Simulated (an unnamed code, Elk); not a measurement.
**Band structure of NbN**

```xyz
4
Lattice="2.9670 0.0000 0.0000 -1.4835 2.5695 0.0000 0.0000 0.0000 5.5380" Properties=species:S:1:pos:R:3 pbc="T T T"
Nb    0.0000    1.7130    1.3845
Nb    1.4835    0.8565    4.1535
N     0.0000    0.0000    0.0000
N     0.0000    0.0000    2.7690
```

Atom numbers follow the list: Nb1, Nb2, N3, N4.

The cell comes from COD entry 1539168, which wasn't checked; take it as a given geometry.

All numbers below come from DFT, PBE, all-electron APW+lo, Dirac cores, scalar-relativistic bands with second-variational spin-orbit coupling in Elk 11.2.3 with local patches.

Numerical set-up: a Γ-centred 11×11×5 k mesh, Fermi–Dirac smearing of 0.0272 eV, R·Kmax = 8 on the mean sphere radius, lmax = 10, no spin polarisation; the unnamed code's LAPW agrees with Elk's plain run of this crystal in finding no gap (where the two part, Elk's levels and gaps are left out); second-variational spin–orbit splittings of p shells run somewhat low.

Points in fractions of the reciprocal vectors of this cell: Γ (0, 0, 0), M (0.5, 0, 0), K (0.333, 0.333, 0), A (0, 0, 0.5), L (0.5, 0, 0.5), H (0.333, 0.333, 0.5). The path joins them by straight lines in the order Γ–M–K–Γ–A–L–H–A–L; legs that retrace an earlier one aren't tabulated. Energies are in eV from the Fermi level.

Question: Is there a gap?

Answer: none: bands cross the Fermi level, a metal.

Question: List the levels between -14 and 8 eV at the symmetry points.

Answer: 
Γ: -8.83 (×2), -5.24 (×2), -5.21 (×2), -4.13 (×2), -4.10 (×2), -2.91 (×2), -2.76 (×2), -1.14 (×2), -0.99 (×2), 0.29 (×2), 0.37 (×2), 0.64 (×2), 2.58 (×2), 3.47 (×2), 3.57 (×2), 4.73 (×2), 4.83 (×2)
M: -8.60 (×2), -7.21 (×2), -6.49 (×2), -6.22 (×2), -3.99 (×2), -3.65 (×2), -3.52 (×2), 0.59 (×2), 1.40 (×2), 1.83 (×2), 3.02 (×2), 3.39 (×2), 3.51 (×2), 3.69 (×2), 6.13 (×2), 6.20 (×2), 7.70 (×2)
K: -6.88 (×4), -6.69 (×2), -6.47 (×2), -6.38 (×2), -5.05 (×2), -0.85 (×2), -0.77 (×2), 1.96 (×2), 2.12 (×2), 2.13 (×2), 3.34 (×2), 4.25 (×2), 4.30 (×2), 5.61 (×2), 6.14 (×2)
A: -6.67 (×4), -4.91 (×4), -4.89 (×4), -0.05 (×4), 0.63 (×4), 0.70 (×4), 2.89 (×4), 2.94 (×4), 4.15 (×4)
L: -7.15 (×4), -6.67 (×4), -5.12 (×4), -1.32 (×4), 2.89 (×4), 3.35 (×4), 3.64 (×4), 4.93 (×4)
H: -7.95 (×2), -7.94 (×2), -6.12 (×2), -6.07 (×2), -5.02 (×2), -4.91 (×2), -0.69 (×2), -0.60 (×2), 1.71 (×4), 3.43 (×2), 3.44 (×2), 3.55 (×2), 3.62 (×2), 5.07 (×2), 5.16 (×2)

Wall-clock times with 4 atoms in the input: unnamed code, 1.7 min, on one thread of Arm Neoverse V1. The hosts were shared with other jobs. The unnamed code was a development build.
